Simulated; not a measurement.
## SO2 with phosphorus replacing S, one structure, two calculations

Cell: a supercell of SO2 (space group Aea2) built from an entry of the Crystallography Open Database (COD), with the ions relaxed around the defect (PBE).

```cif
data_PS15O32
_symmetry_space_group_name_H-M 'C2'
_symmetry_Int_Tables_number 5
_cell_length_a 11.8800
_cell_length_b 12.2800
_cell_length_c 12.1400
_cell_angle_alpha 90.000
_cell_angle_beta 90.000
_cell_angle_gamma 90.000
loop_
_atom_site_label
_atom_site_type_symbol
_atom_site_symmetry_multiplicity
_atom_site_Wyckoff_symbol
_atom_site_fract_x
_atom_site_fract_y
_atom_site_fract_z
P P 2 a 0.0000 0.0670 0.0000
S2 S 4 c 0.7014 0.7210 0.9784
S4 S 2 a 0.0000 0.5163 0.0000
S5 S 2 b 0.0000 0.9644 0.5000
S6 S 4 c 0.7439 0.7495 0.4845
S8 S 2 b 0.0000 0.5294 0.5000
S9 S 4 c 0.0458 0.7509 0.7829
S10 S 4 c 0.7607 0.4885 0.7402
S11 S 4 c 0.2752 0.4732 0.7729
S12 S 4 c 0.0180 0.2687 0.7094
O17 O 4 c 0.7719 0.6409 0.9271
O18 O 4 c 0.5392 0.5201 0.8958
O19 O 4 c 0.0929 0.4547 0.9530
O20 O 4 c 0.9025 0.1723 0.9634
O21 O 4 c 0.8281 0.6910 0.4205
O22 O 4 c 0.5731 0.4026 0.4267
O23 O 4 c 0.0795 0.4663 0.4345
O24 O 4 c 0.8058 0.1903 0.4231
O33 O 4 c 0.1403 0.7492 0.8600
O34 O 4 c 0.8375 0.4159 0.7984
O35 O 4 c 0.3194 0.3771 0.8282
O36 O 4 c 0.0833 0.2575 0.8107
O37 O 4 c 0.0182 0.6506 0.2284
O38 O 4 c 0.8069 0.4573 0.3143
O39 O 4 c 0.3230 0.4376 0.3307
O40 O 4 c 0.0611 0.1822 0.3174
```

One atom of each set is listed; the run and its k-mesh use a cell of 48 atoms with edges of 12.14, 8.54, 8.54 Å.

First run. All values are calculated (DFT, PBE, plane waves and PAW, scalar-relativistic, 420 eV cutoff, Γ-centred 2×2×2 k-points, Fermi–Dirac smearing 0.01 eV, cell charge +1), not measured.

```json
{"site": "P", "V_zz (10²¹ V/m²)": "-14.05", "η": "0.13"}
{"site": "S2", "V_zz (10²¹ V/m²)": "-18.96", "η": "0.28"}
{"site": "S9", "V_zz (10²¹ V/m²)": "-15.57", "η": "0.62"}
{"site": "S11", "V_zz (10²¹ V/m²)": "-15.18", "η": "0.64"}
{"site": "S12", "V_zz (10²¹ V/m²)": "-15.47", "η": "0.63"}
{"site": "O17", "V_zz (10²¹ V/m²)": "-11.26", "η": "0.18"}
{"site": "O18", "V_zz (10²¹ V/m²)": "7.91", "η": "0.25"}
{"site": "O20", "V_zz (10²¹ V/m²)": "12.07", "η": "0.69"}
{"site": "O21", "V_zz (10²¹ V/m²)": "-10.93", "η": "0.05"}
{"site": "O24", "V_zz (10²¹ V/m²)": "-10.68", "η": "0.04"}
{"site": "O36", "V_zz (10²¹ V/m²)": "-11.66", "η": "0.28"}
{"site": "O37", "V_zz (10²¹ V/m²)": "-10.74", "η": "0.14"}
{"site": "O38", "V_zz (10²¹ V/m²)": "-11.21", "η": "0.13"}
{"site": "O40", "V_zz (10²¹ V/m²)": "-10.27", "η": "0.06"}
```

Second run. The same atoms and settings, except that the functional is r2SCAN and the cutoff is 500 eV.

(1) Given the first result, estimate the second.

Answers

(1) 

| site | V_zz | η | change of V_zz |
| --- | --- | --- | --- |
| P | -14.92 | 0.14 | -0.87 |
| S2 | -19.85 | 0.30 | -0.89 |
| S9 | -16.20 | 0.62 | -0.63 |
| S11 | -15.71 | 0.64 | -0.53 |
| S12 | -16.14 | 0.63 | -0.67 |
| O17 | -11.99 | 0.20 | -0.73 |
| O18 | 8.10 | 0.27 | +0.19 |
| O20 | 12.52 | 0.69 | +0.45 |
| O21 | -11.56 | 0.06 | -0.63 |
| O24 | -11.33 | 0.06 | -0.65 |
| O36 | -12.21 | 0.26 | -0.55 |
| O37 | -11.40 | 0.15 | -0.66 |
| O38 | -11.84 | 0.13 | -0.63 |
| O40 | -10.96 | 0.07 | -0.69 |

The largest change of V_zz is on S2, from -18.96 to -19.85. In per cent, |V_zz| changes by +6 on P, +3 to +5 on S, +2 to +7 on O (all sites that start above 0.5). The table leaves out 12 of the 26 sites, with |V_zz| up to 16.40; their tensors move by 0.63 at most along any direction. The statements above cover all sites.

The defect repeats with the cell of 48 atoms, so it feels its images: sites between two images don't show the values beside a lone defect, and zeros or small values of η there can come from the images' arrangement. O and S carry a gradient in the pure host already, so the values there aren't the defect's effect alone. The relaxation keeps the site symmetry 2 of the start, so the impurity can move only along its axis; a start off the site could end lower. A uniform background compensates the cell's charge.

Of two timed runs behind this (inputs of 48 atoms), the shorter needed 76 s of wall time and the longer 13 min, on 4 threads of Intel Xeon Platinum 8259CL (Skylake/Cascade Lake). Launch command: `dft run input.yaml --threads 4 --pin off --max-ram 8192MiB --backend cpu --events-out ev --progress --plain --runs-dir out`. The machines were shared with other jobs. The program was a development build.
